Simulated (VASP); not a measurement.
SrHg:

```
Hg Sr
1.0
     3.95500    0.00000    0.00000
     0.00000    3.95500    0.00000
     0.00000    0.00000    3.95500
Hg Sr
1 1
Direct
  0.00000 0.00000 0.00000
  0.50000 0.50000 0.50000
```

| Property | Result |
| --- | --- |
| Program | VASP 6.6.1 |
| Task | single point |
| Functional | PBE |
| Potentials or basis | VASP PAW PBE potentials, release 64 (Hg, Sr_sv) |
| Cutoff | 520 eV |
| k mesh | 7 × 7 × 7 |
| Occupations | fermi-dirac, width 0.05 eV |
| Spin | no spin polarisation |

On this cell: pressure 1.7 GPa; largest force zero by symmetry; band gap on the k mesh none (metal or under the smearing width).

The same run follows on a disturbed copy (atoms moved at random, drawn with an rms of 0.05 Å):

```
Hg Sr
1.0
     3.95500    0.00000    0.00000
     0.00000    3.95500    0.00000
     0.00000    0.00000    3.95500
Hg Sr
1 1
Direct
  0.00675 0.99827 0.99199
  0.49379 0.50458 0.50306
```

Task: What does the disturbed cell give?

Result: The energy (extrapolated to zero smearing) moves by +2.3 meV/atom; pressure 1.8 GPa; largest force 0.129 eV/Å; band gap on the k mesh none (metal or under the smearing width).

Forces in eV/Å, atoms in the order of the input:
```
Hg  -0.092  0.045  0.079
Sr   0.092 -0.045 -0.079
```

Timing: of two timed runs behind this (PBE single point; inputs of 2 atoms), the shorter needed 18 s of wall time and the longer 88 s, on one MPI rank of Intel Xeon 6975P-C (Granite Rapids). Launch command: `mpirun -np 1 vasp_std > vasp.out`. The hosts were shared, so the times are rough.
